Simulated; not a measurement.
The system is NaNiO2.

```
Ni Na O
1.0
     2.66500   -1.43000    0.00000
     2.66500    1.43000    0.00000
    -1.95766    0.00000    5.23600
Ni Na O
1 1 2
Direct
  0.00000 0.00000 0.00000
  0.50000 0.50000 0.50000
  0.72200 0.72200 0.20500
  0.27800 0.27800 0.79500
```

| Property | Result |
| --- | --- |
| Program | unnamed code |
| Task | relaxation of cell and atoms |
| Functional | revPBE |
| Dispersion | D4 |
| Potentials or basis | built-in PAW |
| Cutoff | 420 eV (not typed: the program's choice for these potentials) |
| k mesh | 11 × 11 × 5 |
| Occupations | fermi-dirac, width 0.05 eV |
| Spin | collinear spin, ferromagnetic start |
| Starting moments | [1.0, 0.0, 0.0, 0.0] μB |

At the start: volume 9.98 Å³/atom.

**Question.** Where does the relaxation end?

**Answer.** It ends after 10 steps and the volume is 10.19 Å³/atom (+2.1 %); space group C2/m (No. 12, to 0.05 Å); moment 1.00 μB per cell.

The path:
| step | energy change (eV) | largest force (eV/Å) | volume (Å³) |
| --- | --- | --- | --- |
| 1 | 0.0000 | 0.8482 | 39.91 |
| 2 | -0.0331 | 0.4328 | 40.17 |
| 3 | -0.0463 | 0.0806 | 40.38 |
| 4 | -0.0481 | 0.0655 | 40.57 |
| 5 | -0.0493 | 0.0204 | 40.67 |
| 6 | -0.0492 | 0.0037 | 40.71 |
| 7 | -0.0493 | 0.0003 | 40.69 |
| 8 | -0.0527 | 0.0003 | 40.69 |
| 9 | -0.0525 | 0.0008 | 40.77 |
| 10 | -0.0527 | 0.0007 | 40.77 |

Final structure:
```
Ni Na O
1.0
     2.72238   -1.42550   -0.00742
     2.72238    1.42550   -0.00742
    -2.01439    0.00000    5.25767
Ni Na O
1 1 2
Direct
  0.00000 0.00000 0.00000
  0.50000 0.50000 0.50000
  0.71069 0.71069 0.19640
  0.28931 0.28931 0.80360
```

Caveat: the plane-wave basis is chosen anew once the cell has moved, so the energies of steps on either side of that aren't comparable; the pressure holds a Pulay correction of +0.6 GPa for the finite cutoff; a cell with one magnetic atom can't hold antiferromagnetic order, which such compounds often take; the PAW data sets come from PBE, with cores solved anew for the run's functional, which leaves a small shift of forces and pressure.

Run time: the revPBE+D4 cell relaxation behind this (4 atoms in its input) took 64 s (wall time) on 2 threads of Intel Xeon Platinum 8488C (Sapphire Rapids), with a peak memory of 0.64 GiB. Command: `dft run input.yaml --threads 2 --pin off --max-ram 5632MiB --backend cpu --events-out ev --progress --plain --runs-dir out`. The host was shared, so the time is rough. The program was a development build.
